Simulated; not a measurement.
Input and command of a calculation (plane waves; scalar-relativistic PAW potentials unless the input names others):

```yaml
crystal:
  lattice:
    - [3.9762156682, 0.0, 0.0]
    - [0.0, 3.9762156682, 0.0]
    - [0.0, 0.0, 3.9762156682]
  atoms:
    - { symbol: Na, position: [0.0, 0.0, 0.0] }
    - { symbol: Nb, position: [0.5, 0.5, 0.5] }
    - { symbol: O, position: [0.5, 0.5, 0.0] }
    - { symbol: O, position: [0.0, 0.5, 0.5] }
    - { symbol: O, position: [0.5, 0.0, 0.5] }
basis:
  ecutwfc: 420
kpoints:
  mp_grid: { grid: [0, 8, 8] }
hamiltonian:
  xc: pbe
scf:
  occupations: { method: gaussian, width: 0.02 }
  max_iter: 80
output:
  forces: true
  eigenvalues: true
  stress: true
```

```bash
dft run input.yaml --threads 4 --pin off --max-ram 6144MiB --backend cpu --events-out ev --progress --plain --runs-dir out
```

Will this input run?

The program refuses it, because of a mesh with a zero (kpoints.mp_grid.grid: [8, 8, 8] → [0, 8, 8]). With the sound run's settings it is accepted.

Abridged log:
```
Error: invalid value for `kpoints.mp_grid.grid`: each dimension must be in 1..=255
```